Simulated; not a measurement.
Input and command of a calculation (plane waves; scalar-relativistic PAW potentials unless the input names others):

```yaml
crystal:
  lattice:
    - [1.2538424667, -3.3394821656, 0.0]
    - [2.5076849335, 0.0, 0.0]
    - [0.0, 0.0, 9.4253276438]
  atoms:
    - { symbol: B, position: [0.0, 0.0, 0.767041145] }
    - { symbol: B, position: [0.0, 0.5, 0.076720768] }
    - { symbol: B, position: [0.0, 0.0, 0.3068275603] }
    - { symbol: B, position: [0.0, 0.5, 0.5369343527] }
    - { symbol: "N", position: [0.0, 0.0, 0.1533399984] }
    - { symbol: "N", position: [0.0, 0.5, 0.3834467908] }
    - { symbol: "N", position: [0.0, 0.0, 0.6135535831] }
    - { symbol: "N", position: [0.0, 0.5, 0.8436603754] }
basis:
  ecutwfc: 420
  ecutrho_ratio: 9
kpoints:
  mp_grid: { grid: [7, 9, 3] }
hamiltonian:
  xc: pbe
  dispersion: d3bj
scf:
  occupations: { method: tetrahedron }
  algorithm: direct_min
output:
  forces: true
  eigenvalues: true
  stress: true
```

```bash
dft run input.yaml --threads 2 --pin off --max-ram 5120MiB --backend cpu --events-out ev --progress --plain --runs-dir out
```

Abridged log:
```
Error: inconsistent input (scf.algorithm, scf.occupations.method): direct minimisation with tetrahedron occupations — the free energy that is minimised is that of smeared or fixed occupations, and a tetrahedron fill has neither; use a smearing scheme or fixed occupations, or the default algorithm without scf.convergence.dm_fallback
```

Apart from outputs and empty bands, the input differs from a reference run on usual settings in scf.occupations.width: 0.05 → not typed; scf.occupations.method: "gaussian" → "tetrahedron"; scf.algorithm: not typed → "direct_min"; basis.ecutrho_ratio: not typed → 9. The reference, at the same geometry (not necessarily relaxed), gave pressure -7.75 GPa, largest force 2.913 eV/Å, gap on the mesh 1.77 eV. The program refused this input.